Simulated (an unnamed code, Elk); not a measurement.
# N K-edge absorption of LuN

```
Lu N
1.0
     0.00000    2.38300    2.38300
     2.38300    0.00000    2.38300
     2.38300    2.38300    0.00000
Lu N
1 1
Direct
  0.00000 0.00000 0.00000
  0.50000 0.50000 0.50000
```

Atom numbers follow the list: Lu1, N2.

The conventional cell has a = 4.766 Å, b = 4.766 Å, c = 4.766 Å, α = 90.00°, β = 90.00°, γ = 90.00°. Lu (atom 1) is surrounded by 6 N at 2.38 Å. N (atom 2) has 6 Lu at 2.38 Å as nearest neighbours.

The cell is COD entry 9008670, as deposited and not checked against the literature; nothing was relaxed.

Spin–orbit coupling is left out, though it moves levels of the heavy atoms by tenths of an eV or more.

Computed with Elk 11.2.3 with local patches, DFT, PBE, all-electron APW+lo, Dirac cores, scalar-relativistic bands.

Numerical set-up: a Γ-centred 10×10×10 k mesh, Fermi–Dirac smearing of 0.272 eV, R·Kmax = 8 on the mean sphere radius, lmax = 10, no spin polarisation; the unnamed code's LAPW agrees with Elk's plain run of this crystal in finding no gap (where the two part, Elk's levels and gaps are left out).

The N 1s shell is put among the bands by a local orbital, and Im ε is summed over dipole transitions between independent particles: no core hole and no many-body shifts, Lorentzian width 0.27 eV, then smoothed by a Gaussian of σ = 0.45 eV. The mean is that of the xx, yy and zz components. Energies count from the threshold (the core level to the lowest empty state), 375 eV on the Kohn–Sham scale; measured edges lie higher. Heights depend on the basis, and the smearing of the occupations adds weight just under the threshold. Peak positions grow less certain, by 1 to 2 eV, past some 12 eV over an onset, and fine ripples come from the finite k mesh.

Q: Where do the distinct peaks (prominence of 5 units or more within the range shown) of the orientation-averaged spectrum lie (height, with the largest as 100)?

A: 6.2 eV (72), 11.0 eV (100), 16.5 eV (35).

Q: Tabulate the spectrum, scaled to 100 at the maximum of the mean.

A: 
| E − threshold (eV) | mean |
| --- | --- |
| -1.4 | 3 |
| -0.4 | 4 |
| 0.5 | 7 |
| 1.5 | 13 |
| 2.4 | 21 |
| 3.4 | 30 |
| 4.3 | 39 |
| 5.3 | 56 |
| 6.2 | 72 |
| 7.2 | 55 |
| 8.1 | 43 |
| 9.1 | 44 |
| 10.0 | 71 |
| 11.0 | 100 |
| 11.9 | 76 |
| 12.9 | 44 |
| 13.8 | 23 |
| 14.8 | 23 |
| 15.7 | 29 |
| 16.7 | 35 |
| 17.6 | 15 |

Wall-clock times with 2 atoms in the input: unnamed code, 16 s, on one thread (processor not recorded). The unnamed code was a development build.
